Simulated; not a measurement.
A relaxed cell of Pd₄S is given with its symmetry left out. The cell was found from a structure generator's guess, not taken from experiment.

Computed with DFT PBE, scalar-relativistic, plane waves, PAW. Cutoff 420 eV, Γ-centred mesh, Gaussian smearing, no spin polarisation.

```xyz
5
Lattice="0.0000 3.6807 3.6807 3.6807 0.0000 3.6807 3.6807 3.6807 0.0000" Properties=species:S:1:pos:R:3 pbc="T T T"
Pd    6.4370    4.6052    4.6052
Pd    4.6052    6.4370    4.6052
Pd    4.6052    4.6052    6.4370
Pd    6.4370    6.4370    6.4370
S     3.6807    3.6807    3.6807
```

The zero of energy is the elements' standard structures at the same level; no fitted shifts are applied.

Task: Find its symmetry and describe it.

Result: F-43m (No. 216). Conventional cell: a = 7.361 Å. Pd is surrounded by 6 Pd at 2.59–2.61 Å and 3 S at 3.05 Å; S is surrounded by 12 Pd at 3.05 Å.

Task: What is its formation energy per atom?

Result: +0.65 eV/atom. A positive value: parting into the elements would lower its energy.

Task: Is it a metal?

Result: Yes, bands cross the Fermi level on the 10×10×10 mesh.

The last run used a 10×10×10 mesh for its 5-atom cell and Gaussian smearing of 0.10 eV. The reference form of S is held partly by dispersion forces, which this level lacks. A structure relaxed within its symmetry needn't be a true minimum. Another cell of Pd4S relaxed alike, in P-42_1c (a Materials Project cell), lies 0.83 eV/atom lower, so this cell isn't the stable form at this level.

Wall-clock times, where recorded: PBE single point (3 runs, 5 atoms), 2.6 to 12 s each; PBE cell relaxation (3 runs, 5 to 10 atoms), 12 s to 9.5 min each. They ran on one thread of Intel Xeon at 2.7 GHz. Launch command: `dft run input.yaml --threads 1 --pin off --max-ram 2560MiB --backend cpu --events-out ev --progress --plain --runs-dir out`. The times give a sense of scale, and aren't a controlled comparison. The hosts were shared, so the times are rough. The program was a development build.
